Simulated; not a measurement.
# Au: the effect of functional

Crystal: Au.

```
CELL_PARAMETERS angstrom
-1.67908 1.67908 1.67908
1.67908 -1.67908 1.67908
1.67908 1.67908 -1.67908
ATOMIC_POSITIONS crystal
Au 0.00000 0.00000 0.00000
```

This isn't the form of Au at room conditions, which is fcc.

The cell isn't the ideal one: volume scaled by 1.04.

Alike in all runs:

| Property | Result |
| --- | --- |
| Program | unnamed code |
| Task | single point |
| Potentials or basis | all-electron LAPW, scalar-relativistic |
| Cutoff | 243 eV (chosen from the basis error) |
| Basis error allowed | 0.001 eV/atom |
| k mesh | 11 × 11 × 11 |
| Occupations | fermi-dirac, width 0.05 eV |
| Spin | no spin polarisation |

| functional | pressure (GPa) |
| --- | --- |
| LDA | -16.8 |
| PBEsol | -12.9 |
| r2SCAN | ? |

Task: What does the run with functional r2SCAN give?

Result: Pressure -8.5 GPa.

Runs at the PBE level aren't shown here.

Wall time of the runs: LDA single point, 5.7 s; PBEsol single point, 6.5 s; r2SCAN single point, 10 s. They ran on one thread of Arm Neoverse V2. The times give a sense of scale, and aren't a controlled comparison. The hosts were shared, and the program was a development build.
